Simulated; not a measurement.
**CsI under compression and expansion**

```xyz
2
Lattice="0.0000 3.9051 3.9051 3.9051 0.0000 3.9051 3.9051 3.9051 0.0000" Properties=species:S:1:pos:R:3 pbc="T T T"
Cs    0.0000    0.0000    0.0000
I     3.9051    3.9051    3.9051
```

The conventional cell has a = 7.810 Å, b = 7.810 Å, c = 7.810 Å, α = 90.00°, β = 90.00°, γ = 90.00°. Cs (atom 1) is surrounded by 6 I at 3.91 Å. I (atom 2) has 6 Cs at 3.91 Å as nearest neighbours.

Structure from Materials Project entry mp-614603 (possibly hypothetical), not relaxed further.

No spin–orbit coupling, which matters for the heavy atoms here.

Methods: DFT, PBE, all-electron LAPW, scalar-relativistic; DFT, PBE, PAW with the program's default frozen-core files, scalar-relativistic.

For LAPW: a Γ-centred 6×6×6 k mesh, Fermi–Dirac smearing of 0.03 eV, basis error target 0.5 meV/atom, no spin polarisation. PAW takes a cutoff of 420 eV at this cell. The runs share mesh, smearing and spin set-up. Plane-wave (PAW) pressures include the program's estimate of the Pulay term.

The cell above is scaled evenly, with fractional coordinates and shape held.

```csv
V/V(cell),V (Å³/atom),"P, LAPW (GPa)","P, PAW (GPa)","gap on the k mesh, LAPW (eV)","free energy over the lowest listed, PAW (meV/atom)"
0.9500,56.574,0.68,0.68,4.01,7.8
0.9750,58.062,0.39,0.39,3.96,2.9
1.0000,59.551,0.15,0.15,3.90,0.4
1.0250,61.040,-0.06,-0.06,3.85,0.0
1.0500,62.529,-0.24,-0.24,3.81,1.4
```

(1) What do Birch–Murnaghan fits to the pressures give?

Results:

(1) LAPW: V0 = 60.60 Å³/atom, B0 = 8 GPa, B0′ = 5.1; PAW: V0 = 60.60 Å³/atom, B0 = 8 GPa, B0′ = 5.1.

Run times: 10 timed runs behind this (inputs of 2 atoms) took 5.1 to 20 s of wall time each (median 5.3 s), on one thread (processor not recorded). The program was a development build.
